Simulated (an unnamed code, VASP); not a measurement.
NaHF2: VASP beside the unnamed code

```
Na H F
1.0
     1.75710    1.01446    4.63216
    -1.75710    1.01446    4.63216
     0.00000   -2.02892    4.63216
Na H F
1 1 2
Direct
  0.00000 0.00000 0.00000
  0.50000 0.50000 0.50000
  0.58252 0.58252 0.58252
  0.41748 0.41748 0.41748
```

The cell comes from a database or a generator and needn't be the stable form of this composition.

Alike in both runs: functional PBE; k mesh 6 × 6 × 6; occupations gaussian, width 0.1 eV; no spin polarisation.

The unnamed code relaxed the structure, and its values are those at the end. VASP's run is a single point on that final structure, the one shown.

|  | VASP | unnamed code |
| --- | --- | --- |
| version | VASP 6.6.1 | unnamed code |
| potentials or method | VASP PAW PBE potentials, release 64 (Na_pv, H, F) | scalar-relativistic, plane waves, PAW |
| plane-wave cutoff (eV) | 520 | 420 |
| valence electrons in the cell | 22 | 24 |

```tsv
	VASP	unnamed code	unnamed code less VASP
gap on the k mesh at the Fermi level (eV)	6.82	6.84	+0.019
least direct gap on the mesh (eV)	7.00	7.01	+0.011
pressure (GPa)	0.1	0.2	+0.10
rms of the force components (eV/Å)	0.024	0.003	-0.0212
```

The functional is the same, so the differences come from potentials, cutoffs and numerics. The two sets of potentials don't hold the same shells in valence.

A k mesh can miss the band edges. A hybrid or GW would open this gap; PBE tends to underestimate it.
